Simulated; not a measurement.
**One structure, 4 elements: HgO, HgS, HgSe, HgTe**

Plane-wave DFT with scalar-relativistic PAW potentials, cutoff 420 eV, Γ-centred meshes chosen by cell and gap, Gaussian smearing with energies taken to zero width. Every cell was relaxed (cell and atoms) in a run of its own, within the symmetry of its start. Functional: PBE.

All members share space group F-43m and the same sites; only the element on one set of sites changes (O, S, Se, Te). Members needn't be the stable form of their composition. Energies over the elements, where given, are against the elements' standard states in the same functional (H₂, N₂, O₂ and halogens uncorrected, Hg as a solid). The first member:

Space group F-43m (No. 216). a = 5.293 Å, b = 5.293 Å, c = 5.293 Å, α = 90.00°, β = 90.00°, γ = 90.00°
```
atom site symmetry x y z
  Hg    4a      -43m  0.0000  0.0000  0.0000
   O    4d      -43m  0.2500  0.2500  0.7500
```

```tsv
compound	V (Å³/atom)	a (Å)	energy over elements (eV/atom)
HgO	18.54	5.293	-0.172
HgS	26.88	5.991	-0.155
HgTe	36.80	6.652	-0.175
```

Predict the member with Se.

V (Å³/atom) 30.66, a (Å) 6.260, energy over elements (eV/atom) -0.219. Interpolating linearly in period between S and Te would give 31.84 Å³/atom (3.8 % too large), with -0.165 eV/atom over the elements. Over the whole series the volume grows at each step down the group; none has a gap on the mesh: filled and empty bands just touch, as in a zero-gap semiconductor; binding against the elements is strongest for Se.

Spin-orbit coupling is left out, which matters for the bands of heavy elements.

Run times: 9 timed runs behind this took 9.8 s to 2.1 min of wall time each (median 25 s), on 1 to 10 threads of various Arm Neoverse and Intel Xeon processors (where recorded). Launch command of the longest: `dft run input.yaml --threads 1 --pin off --max-ram 2560MiB --backend cpu --events-out ev --progress --plain --runs-dir out`. Some hosts were shared with other jobs. The program was a development build.
